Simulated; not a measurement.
# Could HfIr3 exist in this structure?

Plane-wave DFT with scalar-relativistic PAW potentials. The crystal relaxes under PBE to Pm-3m with a = 3.968 Å, 15.62 Å³/atom. No spin polarisation.

Space group Pm-3m (No. 221). a = 3.968 Å, b = 3.968 Å, c = 3.968 Å, α = 90.00°, β = 90.00°, γ = 90.00°
```tsv
atom	site	symmetry	x	y	z
Hf	1a	m-3m	0.0000	0.0000	0.0000
Ir	3c	4/mm.m	0.0000	0.5000	0.5000
```

Task: Test it against the elements, against displacements at the zone centre and against strain.

Result:
- Energy over the elements: -0.768 eV/atom (PBE, standard states in the same functional, gases uncorrected)
- Optical modes at Γ: all 9 real, 136 to 182 cm⁻¹ (LDA, no gap at this level, so no LO-TO term)
- Least eigenvalue of the elastic tensor: 233 GPa (LDA, smearing 0.15 eV on a cell relaxed with it; where the run has no gap this value hangs on mesh and smearing)

It passes all three tests. So it is a local minimum against everything tried and bound against the elements. Modes at other wave vectors, other structures and decomposition into other compounds weren't tested here. The modes and the tensor belong to cells relaxed at their own level (14.84 Å³/atom for the tensor), not to the cell shown; modes and shear constants soften as a cell grows, so the larger cell shown may fail a test that the smaller one passes.

Spin-orbit coupling is left out, which matters for the bands of heavy elements.

Cost: 7 timed runs behind this took 3.1 s to 10 min of wall time each (median 16 s), on 1 to 4 threads of Arm Neoverse V2 or Intel Xeon Platinum 8488C (Sapphire Rapids), where recorded. Of these: PBE cell relaxation (4 atoms), 32 s on one thread; LDA elastic-constant run (4 atoms), 2.5 min on one thread; LDA phonon run, 10 min on one thread. This isn't a like-for-like benchmark. Some hosts were shared, and the program was a development build.
